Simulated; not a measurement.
Runs of the program on EuCd2P2. It takes space group P-3m1 (No. 164, trigonal). The conventional cell has a = 4.340 Å, b = 4.340 Å, c = 7.133 Å, α = 90.00°, β = 90.00°, γ = 120.00°. Around Eu (site symmetry -3m) lie 6 P at 3.06 Å. Around Cd (site symmetry 3m) lie 4 P at 2.64 to 2.79 Å. P (site symmetry 3m) has 4 Cd at 2.64 to 2.79 Å as nearest neighbours. The cell is a database's computed one.

| task | level | spin | cell | k mesh | points for each segment of the path | gap on the mesh (eV) | pressure (GPa) | moment (μB) | relaxed volume (Å³/atom) | largest force (eV/Å) |
| --- | --- | --- | --- | --- | --- | --- | --- | --- | --- | --- |
| relaxation of cell and atoms | PBEsol | collinear, ferromagnetic start | relaxed | 7 × 7 × 4 | - | - | 0.0 | 6.99 | (c) | 0.01 |
| band structure | PBEsol | non-collinear, ferromagnetic start, SOC | as given | 5 × 5 × 3 | 14 | none | -2.9 | 6.90 | - | (a) |
| relaxation of cell and atoms | PBEsol+D3(BJ) | collinear, ferromagnetic start | relaxed | 7 × 7 × 4 | - | none | 0.0 | 7.00 | 21.02 | 0.01 |
| relaxation of cell and atoms | PBE+D4 | collinear, ferromagnetic start | relaxed | 7 × 7 × 4 | - | - | 0.0 | 6.99 | (b) | - |
| relaxation of cell and atoms | PBE+D3(BJ) | collinear, ferromagnetic start | relaxed | 7 × 7 × 4 | - | none | 0.0 | 6.99 | 22.22 | - |
| band structure | PBEsol | collinear, ferromagnetic start | as given | 7 × 7 × 4 | 14 | none | -2.9 | 6.97 | - | 0.06 |

Alike in all rows: potentials or basis built-in PAW; cutoff (eV) 420; smearing fermi-dirac 0.05 eV.

Q: Estimate the missing entries.

A: (a) 0.08; (b) 22.36; (c) 22.01.

Caveats: a cell with one magnetic atom can't hold antiferromagnetic order, which such compounds often take; without U or exact exchange the f levels are misplaced, which can close gaps and shift moments and volumes; spin-orbit coupling is left out, which moves the levels of the heavy elements (some runs); the plane-wave basis is chosen anew once the cell has moved, so the energies of steps on either side of that aren't comparable (some runs); the PAW data sets come from PBE, with cores solved anew for the run's functional, which leaves a small shift of forces and pressure (some runs); pairwise dispersion overbinds metals, which lowers pressure and volume (some runs); the thresholds are loose for stress (some runs).

A k mesh can miss the band edges, and rows without SOC leave out spin-orbit coupling on Cd, Eu.

A gap of «none» marks a metal or a gap under the smearing width.

Wall-clock times with 5 atoms in the input: PBEsol band structure, 24 s; PBE+D3(BJ) cell relaxation, 26 s; PBE+D4 cell relaxation, 26 s; PBEsol+D3(BJ) cell relaxation, 29 s; PBEsol cell relaxation, 30 s; PBEsol band structure with spin-orbit coupling, 3.4 min. They ran on 2 threads of Intel Xeon 6975P-C (Granite Rapids) or Intel Xeon Platinum 8559C (Emerald Rapids). Launch command: `dft run input.yaml --threads 2 --pin off --max-ram 5632MiB --backend cpu --events-out ev --progress --plain --runs-dir out`. Each time covers all that its run computed. The hosts were shared, and the program was a development build.
